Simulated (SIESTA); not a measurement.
GeSe:

```
Se Ge
1.0
    10.79000    0.00000    0.00000
     0.00000    3.82000    0.00000
     0.00000    0.00000    4.38000
Se Ge
4 4
Direct
  0.14800 0.25000 0.50300
  0.64800 0.25000 0.99700
  0.35200 0.75000 0.00300
  0.85200 0.75000 0.49700
  0.87900 0.25000 0.10600
  0.37900 0.25000 0.39400
  0.62100 0.75000 0.60600
  0.12100 0.75000 0.89400
```

Base run:

* Program: SIESTA 5.4.2
* Functional: PBE
* Potentials or basis: PseudoDojo 0.4 standard (PBE files)
* Basis: DZP (energy shift 0.002 Ry)
* Grid cutoff: 800 Ry
* Energy shift: 0.002 Ry
* k mesh: 3 × 7 × 6
* Occupations: fermi-dirac, width 0.05 eV
* Spin: no spin polarisation

Its results: band gap on the k mesh 0.71 eV, indirect (least direct gap 0.79 eV); pressure 7.3 GPa; largest force 0.900 eV/Å.

**Question.** The run is repeated on the same cell with these changes: functional from PBE to BLYP. What comes out?

**Answer.** Band gap on the k mesh 0.83 eV, indirect (least direct gap 0.90 eV); pressure 11.6 GPa; largest force 0.877 eV/Å.

BLYP binds less tightly than PBE, so the same cell stands under more pressure.

Caveats: semicore shells carry a single zeta, which can move pressures by several GPa and volumes by a few percent; the basis of atomic orbitals isn't converged, which shifts pressures, moduli and gaps; the potentials were made for another functional, which shifts forces and pressure (some runs).

Wall time of the runs with 8 atoms in the input: BLYP band structure, 4.3 min; PBE band structure, 4.6 min. They ran on one thread of Arm Neoverse V1. Each time covers all that its run computed. The hosts were shared with other jobs.
